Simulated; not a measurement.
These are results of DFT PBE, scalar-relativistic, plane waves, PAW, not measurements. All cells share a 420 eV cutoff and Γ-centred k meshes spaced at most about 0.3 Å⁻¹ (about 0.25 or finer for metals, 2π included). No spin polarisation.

These are static total energies at zero pressure.

Question: Which of these relaxed structures of Zr2Zn2N3 is the lowest in energy?
A.

```cif
data_structure
_symmetry_space_group_name_H-M 'I4/mmm'
_symmetry_Int_Tables_number 139
_cell_length_a 4.4843
_cell_length_b 4.4843
_cell_length_c 9.1770
_cell_angle_alpha 90.000
_cell_angle_beta 90.000
_cell_angle_gamma 90.000
_cell_volume 184.54
loop_
_atom_site_label
_atom_site_type_symbol
_atom_site_symmetry_multiplicity
_atom_site_Wyckoff_symbol
_atom_site_fract_x
_atom_site_fract_y
_atom_site_fract_z
_atom_site_occupancy
Zr1 Zr 4 e 0.00000 0.00000 0.23358 1
Zn1 Zn 4 c 0.00000 0.50000 0.00000 1
N1 N 4 d 0.50000 0.00000 0.25000 1
N2 N 2 a 0.00000 0.00000 0.00000 1
```

B.

```cif
data_structure
_symmetry_space_group_name_H-M 'P4mm'
_symmetry_Int_Tables_number 99
_cell_length_a 4.3499
_cell_length_b 4.3499
_cell_length_c 6.0719
_cell_angle_alpha 90.000
_cell_angle_beta 90.000
_cell_angle_gamma 90.000
_cell_volume 114.89
loop_
_atom_site_label
_atom_site_type_symbol
_atom_site_symmetry_multiplicity
_atom_site_Wyckoff_symbol
_atom_site_fract_x
_atom_site_fract_y
_atom_site_fract_z
_atom_site_occupancy
Zr1 Zr 2 c 0.00000 0.50000 0.68528 1
Zn1 Zn 2 c 0.00000 0.50000 0.17427 1
N1 N 1 b 0.50000 0.50000 0.53098 1
N2 N 1 b 0.50000 0.50000 0.77425 1
N3 N 1 a 0.00000 0.00000 0.68341 1
```

C.

```cif
data_structure
_symmetry_space_group_name_H-M 'R-3m:H'
_symmetry_Int_Tables_number 166
_cell_length_a 4.9491
_cell_length_b 4.9491
_cell_length_c 12.2052
_cell_angle_alpha 90.000
_cell_angle_beta 90.000
_cell_angle_gamma 120.000
_cell_volume 258.90
loop_
_atom_site_label
_atom_site_type_symbol
_atom_site_symmetry_multiplicity
_atom_site_Wyckoff_symbol
_atom_site_fract_x
_atom_site_fract_y
_atom_site_fract_z
_atom_site_occupancy
Zr1 Zr 3 b 0.33333 0.66667 0.16667 1
Zr2 Zr 3 a 0.00000 0.00000 0.00000 1
Zn1 Zn 6 c 0.00000 0.00000 0.28125 1
N1 N 9 d 0.83333 0.66667 0.16667 1
```

Answer: A. The next of these, B, lies 271 meV/atom higher. Forms: A I4/mmm; B P4mm; C R-3m. Counting N atoms around Zn and Zr (those within 1.25 times the shortest such distance or 1.15 times the sum of covalent radii; a plus sign parts nearer from farther groups; the shortest distance is added where it exceeds 1.18 times the sum of covalent radii): A has Zr 5, Zn 4; B has Zr 6, Zn 4+4 from 3.1 Å; C has Zr 6, Zn 3. B holds N–N pairs (shortest 1.48 Å) (bonds between like non-metal atoms; other contacts aren't counted). All come from invented guesses. The lowest form computed isn't among them: it has space group P-3m1 (No. 164), 12.9 Å³/atom, is reached from a Materials Project cell and lies 158 meV/atom below the best shown.

A magnetic state wasn't ruled out in cells without spin, among them I4/mmm, P4mm, R-3m. Cells relaxed within their symmetry can be saddle points. Some structure types and database cells were kept out of the candidates from the start, so a known form may be missing.
